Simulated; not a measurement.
The system is LuSb.

```
CELL_PARAMETERS angstrom
0.00000 3.03933 3.03933
3.03933 0.00000 3.03933
3.03933 3.03933 0.00000
ATOMIC_POSITIONS crystal
Lu 0.00000 0.00000 0.00000
Sb 0.50000 0.50000 0.50000
```

The cell is a database's computed one.

| Quantity | Value |
| --- | --- |
| Program | unnamed code |
| Task | relaxation of cell and atoms |
| Functional | PBEsol |
| Potentials or basis | built-in PAW |
| Cutoff | 420 eV (not typed: the program's choice for these potentials) |
| k mesh | 8 × 8 × 8 |
| Occupations | fermi-dirac, width 0.05 eV |
| Spin | no spin polarisation |

At the start: volume 28.08 Å³/atom.

Question: Where does the relaxation end?

Answer: It ends after 5 steps and the volume is 26.98 Å³/atom (-3.9 %); space group Fm-3m (No. 225, to 0.05 Å).

Step by step:
```csv
step,energy change (eV),largest force (eV/Å),volume (Å³)
1,0.0000,0.0000,56.15
2,-0.0073,0.0000,52.30
3,-0.0181,0.0000,54.05
4,-0.0182,0.0000,53.96
5,-0.0176,0.0000,53.96
```

Final structure:
```
CELL_PARAMETERS angstrom
0.00000 2.99934 2.99934
2.99934 0.00000 2.99934
2.99934 2.99934 0.00000
ATOMIC_POSITIONS crystal
Lu 0.00000 0.00000 0.00000
Sb 0.50000 0.50000 0.50000
```

Caveat: the plane-wave basis is chosen anew once the cell has moved, so the energies of steps on either side of that aren't comparable; the PAW data sets come from PBE, with cores solved anew for the run's functional, which leaves a small shift of forces and pressure.

The PBEsol cell relaxation behind this (2 atoms in its input) needed 4.6 s of wall time on 2 threads of Intel Xeon Platinum 8488C (Sapphire Rapids), with a peak memory of 0.38 GiB. Command: `dft run input.yaml --threads 2 --pin off --max-ram 5632MiB --backend cpu --events-out ev --progress --plain --runs-dir out`. The host was shared, and the program was a development build.
